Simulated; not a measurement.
# AlAs (F-43m): settings compared

Aim: see how the results for AlAs move with the level of theory and the settings. Levels: RPBE, PBEsol. Tasks: single point.

Everything below comes from runs of the program. Logs are shortened: lines on timing, memory, paths and dates and some standing lists are left out, and cuts for length are marked.

## 1. The structure

Symmetry: F-43m, No. 216, cubic system. Conventional cell: a = 5.661 Å, b = 5.661 Å, c = 5.661 Å, α = 90.00°, β = 90.00°, γ = 90.00°. As (site symmetry -43m) has 4 Al at 2.45 Å as nearest neighbours. Around Al (site symmetry -43m) lie 4 As at 2.45 Å.

## 2. Single point, RPBE

input.yaml reads:

```yaml
crystal:
  lattice:
    - [0.0, 2.8304, 2.8304]
    - [2.8304, 0.0, 2.8304]
    - [2.8304, 2.8304, 0.0]
  atoms:
    - { symbol: As, position: [0.75, 0.75, 0.75] }
    - { symbol: Al, position: [0.0, 0.0, 0.0] }
hamiltonian:
  xc: rpbe
  pseudopotentials: { kind: paw }
kpoints:
  mp_grid: { grid: [8, 8, 8] }
scf:
  occupations: { method: gaussian, width: 0.05 }
output:
  forces: true
  stress: true
  eigenvalues: true
```

Potentials or basis: built-in PAW.

Launch:

```
$ dft run input.yaml --threads 2 --pin off --max-ram 5632MiB --backend cpu --events-out ev --progress --plain --runs-dir out
```

Standard output:

```text
Warning: RAYON_NUM_THREADS=2 ignored (pool sized by the plan → 2); use --threads N
Engine: dft, aarch64-unknown-linux-gnu
Pseudopotentials: kind: paw
Pseudopotential: As, paw, valence charge 15, recommended cutoff 420 eV (normal), As.paw
Pseudopotential: Al, paw, valence charge 3, recommended cutoff 420 eV (normal), Al.paw
Functional definition: RPBE
  parameter kappa = 0.804
  parameter beta = 0.06672455060314922
  exchange = rpbe_x(kappa = kappa, mu = beta*pi^2/3)
  correlation = pbe_c(beta = beta)
Crystal: 2 atoms, lattice volume = 45.350 Å³
Basis set: ecut = 420 eV, 893 PW (Γ), exchange–correlation on 54×54×54 points (8 copies of the dense FFT grid, shifted against one another)
Bands: 13, of which v1, the nominal top of the filled ones, is band 9 counted from 1 (8 counted from 0)
Symmetry: 24 space group operations
Space group: F-43m (ITA 216), of the structure as read, at distance tolerance 3.6e-5 Å
k-points: 29 of 512 (time reversal used)
Non-local potential: As, projectors of the file, l = 0: 2, l = 1: 2, l = 2: 3, l = 3: 1
Non-local potential: Al, projectors of the file, l = 0: 2, l = 1: 2, l = 2: 1
PAW form: soft (Blöchl's): semilocal exchange-correlation on the pseudo side does not see the compensation charge
PAW frozen core: As, regenerated for the run's functional, and the local potential with it (the file was generated under x = pbe(κ = 0.804, μ = 0.2195149727645171), c = pbe(β = 0.06672455060314922))
PAW frozen core: Al, regenerated for the run's functional, and the local potential with it (the file was generated under x = pbe(κ = 0.804, μ = 0.2195149727645171), c = pbe(β = 0.06672455060314922))
PAW one-centre angular grid: As, 590 points (default); XC on 64 Gauss nodes
PAW one-centre angular grid: Al, 110 points (default); XC on 64 Gauss nodes
Initial density: superposition of atomic densities (neutral atoms: chi_scale 0, normalization atom), corrected by the library's trained network
Initial wavefunctions: pseudopotential atomic-orbital guess
Functional: x = rpbe, c = pbe(β = 0.06672455060314922)
SCF iter   1: F=—  HF=-5403.397037 eV  |F-HF|=—  |Δ(HF+E_count)|=         —  Δρ=1.75e-3  dr2=1.49e-3  ethr=1.77e-3  ⟨swp⟩=5.5  Hψ=2270  notcnv=0
preconditioner: auto → none  [insulator: Δε(μ)=1.495 eV  Ē_g=9.949 eV  σ=0.050 eV  W_gap=1.00  n_scr=14 (ndim 8)  ℏωp=15.6 eV  f_vac=0.006  D(μ)=0.00/eV (n_scr^D=0)  ε∞_Penn≈3.5]
SCF iter   2: F=—  HF=-5403.396319 eV  |F-HF|=—  |Δ(HF+E_count)|=   7.18e-4  Δρ=6.48e-4  dr2=1.77e-4  ethr=8.26e-6  ⟨swp⟩=2.3  Hψ=873  notcnv=0
SCF iter   3: F=—  HF=-5403.396313 eV  |F-HF|=—  |Δ(HF+E_count)|=   6.98e-6  Δρ=1.33e-4  dr2=5.16e-6  ethr=9.84e-7  ⟨swp⟩=2.0  Hψ=493  notcnv=0
SCF iter   4: F=—  HF=-5403.396256 eV  |F-HF|=—  |Δ(HF+E_count)|=   5.69e-5  Δρ=5.75e-5  dr2=9.06e-7  ethr=2.87e-8  ⟨swp⟩=2.0  Hψ=638  notcnv=0
iter 5 did not close the SCF: its close was put off for the readings that it lacked (scf_convergence_deferred on its scf_iter line)
SCF iter   5: F=-5403.396257 eV  HF=-5403.396257 eV  |F-HF|=2.51e-7  |Δ(HF+E_count)|=   1.33e-6  Δρ=1.59e-5  dr2=8.39e-8  ethr=5.03e-9  ⟨swp⟩=2.0  Hψ=493  notcnv=0
SCF iter   6: F=-5403.396257 eV  HF=-5403.396257 eV  |F-HF|=6.28e-9  |Δ(HF+E_count)|=   2.96e-7  Δρ=1.79e-6  dr2=1.35e-9  ethr=4.66e-10  ⟨swp⟩=2.3  Hψ=1259  notcnv=0
SCF 1 converged in 6 iterations: F = -5403.396257 eV  dr2 = 1.35e-9
SCF converged after 6 iterations
Free energy (F): -5403.396257 eV
Harris-Foulkes:  -5403.396257 eV  (|F-HF|=6.28e-9)
Internal energy: -5403.396257 eV  (E = F + TS)
E sigma→0 (E₀):  -5403.396257 eV
Fermi energy:    7.220268 eV
--- Per-component energies (eV) ---
  E_band       = -264.114439
  E_kinetic    = 126.723548
  E_local      = -2111.905481  (includes V_loc(G=0)·N_el)
  E_nonlocal   = -661.743459
  E_hartree    = 1130.630184
  E_xc         = -119.301139
  E_vxc        = -108.239157  (∫ρ·V_xc dr)
  E_paw        = -2311.212441  (= ΣΔE_a)
  E_vpaw       = 229.789556  (= ΣTr[D̂ρ^β])
  E_aug_tail   = 0.000006  (compensation charges beyond the density's cutoff)
  E_ewald      = -1456.336059
  E_core_change = -0.251416  (= ΣΔE_core)
  E_smearing   = -0.000000  (= −TS)
  E_closure    = -0.000000  (closes the sum)
  Σ components = -5403.396257   (vs F -5403.396257, Δ=0.00e0)
--- Forces (eV/Å), atoms counted from 1 ---
  atom   1  As     0.00000000     0.00000000     0.00000000
  atom   2  Al    -0.00000000     0.00000000    -0.00000000
  max |Σ_I F_I| component: 1.72e-16 eV/Å
--- Stress (GPa, compression-positive) ---
        4.193822       0.000000      -0.000000
       -0.000000       4.193822       0.000000
       -0.000000       0.000000       4.193822
  P = ⅓ Tr σ = 4.1938 GPa (41.938 kbar)
--- Band table (eV; the first three rows and the last of 29) ---
  k-point 0: bands = ["-27.8718", "-27.8718", "-27.8718", "-27.8611", "-27.8611", "-5.3708", "6.4597", "6.4597", "6.4597", "8.6466", "10.7900", "10.7900", "10.7900"]
  k-point 1: bands = ["-27.8717", "-27.8716", "-27.8716", "-27.8611", "-27.8611", "-5.2182", "5.0613", "6.2999", "6.2999", "9.3604", "11.0715", "11.0715", "11.2224"]
  k-point 2: bands = ["-27.8716", "-27.8713", "-27.8713", "-27.8611", "-27.8611", "-4.7948", "3.1112", "5.9837", "5.9837", "9.1747", "11.4124", "11.4124", "13.0073"]
  k-point 28: bands = ["-27.8715", "-27.8710", "-27.8699", "-27.8613", "-27.8606", "-3.3746", "1.4106", "3.3113", "3.6640", "10.8505", "12.1642", "12.2336", "12.5979"]
```

Wall time 1.5 s (2 threads of Arm Neoverse N1, shared host); peak memory 0.3 GiB.

Results:

```
Free energy            : -5403.3963 eV
Pressure               : 4.2 GPa
Band gap on the k mesh : 1.52 eV, indirect (least direct gap 2.19 eV)
```

Levels at points of the mesh, in eV from the valence-band top:
```tsv
k point	band 7	band 8	band 9	band 10	band 11	band 12
(0.00, 0.00, 0.00)	0.00	0.00	0.00	2.19	4.33	4.33
(0.00, 0.00, -0.50)	-5.53	-0.82	-0.82	2.25	4.72	4.72
(0.00, -0.50, -0.50)	-5.39	-2.16	-2.16	1.52	2.38	10.40
```

Caveat: the PAW data sets come from PBE, with cores solved anew for the run's functional, which leaves a small shift of forces and pressure. As with any semilocal functional, this RPBE gap is likely too small.

## 3. Single point, PBEsol

Edit input.yaml of step 2 so:

```diff
@@ -9,3 +9,3 @@
 hamiltonian:
-  xc: rpbe
+  xc: pbesol
   pseudopotentials: { kind: paw }
@@ -14,3 +14,3 @@
 scf:
-  occupations: { method: gaussian, width: 0.05 }
+  occupations: { method: gaussian, width: 0.1 }
 output:
```

Potentials or basis: built-in PAW.

Launch:

```
$ dft run input.yaml --threads 2 --pin off --max-ram 5632MiB --backend cpu --events-out ev --progress --plain --runs-dir out
```

Run time: 1.5 s. Hardware: 2 threads of Arm Neoverse N1, shared host; peak memory 0.29 GiB.

Results (log left out):

```
Free energy            : -5338.4416 eV
Pressure               : 0.5 GPa
Band gap on the k mesh : 1.33 eV, indirect (least direct gap 1.96 eV)
```

Levels at points of the mesh, in eV from the valence-band top:
| k point | band 6 | band 7 | band 8 | band 9 | band 10 | band 11 | band 12 | band 13 |
| --- | --- | --- | --- | --- | --- | --- | --- | --- |
| (0.00, 0.00, 0.00) | -11.89 | 0.00 | 0.00 | 0.00 | 1.96 | 4.27 | 4.27 | 4.27 |
| (0.00, 0.00, -0.50) | -10.47 | -5.59 | -0.82 | -0.82 | 2.08 | 4.64 | 4.64 | 7.59 |
| (0.00, -0.50, -0.50) | -9.92 | -5.43 | -2.18 | -2.18 | 1.33 | 2.23 | 10.27 | 10.27 |

Caveat: the PAW data sets come from PBE, with cores solved anew for the run's functional, which leaves a small shift of forces and pressure. A k mesh can miss the band edges.
